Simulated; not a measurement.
**CaZn: what symmetry allows forces and stress to be**

```yaml
crystal:
  lattice:
    - [-0.18532, 2.98005, 3.19080]
    - [2.91253, 0.00000, 3.00547]
    - [3.09786, 2.98005, -0.18532]
  atoms:
    - { symbol: Ca, position: [0.99579, 0.00543, 0.00421] }
    - { symbol: Zn, position: [0.50421, 0.49457, 0.49579] }
```

All numbers below come from DFT PBE, scalar-relativistic, plane waves, PAW.

Plane waves to 420 eV, a k mesh through Γ of 10×10×10 on the computed 2-atom cell and Gaussian smearing (0.10 eV); no spin polarisation.

This distorted cell has space group Cm, with 2 operations.

Question: Without a calculation: in which directions can each atom feel a force?

Answer: A force must be left unchanged by every operation that keeps its atom in place, so it lies in the space that those operations leave fixed. Atoms that the group maps onto each other feel forces of one size.
```csv
atom,site symmetry,operations at the site,equivalent to atom,allowed force (Cartesian)
Ca1,m,2,1,"in the plane normal to (0.00, 1.00, 0.00)"
Zn2,m,2,2,"in the plane normal to (0.00, 1.00, 0.00)"
```

That leaves 4 independent force components of 6, tied by 2 conditions that the forces sum to zero, so 2 remain. A relaxation in this cell that keeps the symmetry moves the atoms in these directions alone.

Question: And the stress tensor?

Answer: It must be invariant under the point group, which leaves 4 independent components: yz, xy vanish.

Question: Do the computed values obey this?

Answer: Yes. Forces (eV/Å):
```
Ca1 -0.123  0.000  0.007
Zn2  0.123  0.000 -0.007
```

Stress (GPa, compression positive, xx yy zz yz xz xy): -0.30 2.70 -2.26 0.00 0.02 0.00. The program imposes the same operations on density, forces and stress, so this confirms the analysis and is no independent test of the calculation.

Run time: the PBE single point behind this (2 atoms in its input) took 53 s of wall time on one thread (processor not recorded). The command was `dft run input.yaml --threads 1 --pin off --max-ram 1331MiB --backend cpu --events-out ev --progress --plain --runs-dir out`. The program was a development build.
